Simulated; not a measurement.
CuNi: equation of state with PBE

CuNi:

```
Cu Ni
1.0
     1.23899    0.71533    4.07152
    -1.23899    0.71533    4.07152
     0.00000   -1.43066    4.07152
Cu Ni
1 1
Direct
  0.00000 0.00000 0.00000
  0.50000 0.50000 0.50000
```

The cell comes from a database or a generator and needn't be the stable form of this composition.

| Property | Result |
| --- | --- |
| Program | unnamed code |
| Task | equation of state |
| Functional | PBE |
| Potentials or basis | built-in PAW |
| Cutoff | 420 eV |
| Density cutoff | 1680 eV |
| k mesh | 12 × 12 × 12 |
| Occupations | fermi-dirac, width 0.05 eV |
| Spin | collinear spin, ferromagnetic start |
| Starting moments | [0.6, 1.0] μB |

The equilibrium volume is 11.31 Å³/atom, the bulk modulus at fixed shape and positions is 172 GPa and the pressure derivative of the bulk modulus is 4.9.

Energy against volume, from the lowest point:
| volume (Å³/atom) | energy (meV/atom) |
| --- | --- |
| 10.176 | 75.50 |
| 10.393 | 47.42 |
| 10.609 | 26.57 |
| 10.826 | 12.16 |
| 11.042 | 3.51 |
| 11.259 | 0.00 |
| 11.475 | 1.07 |

All runs of the series together: 2.2 min on 2 threads of Arm Neoverse V1, with other jobs on the host.

Caveat: the cell was scaled at fixed shape and fractional positions, which overstates the stiffness of a crystal with free parameters, most of all of layers and chains.
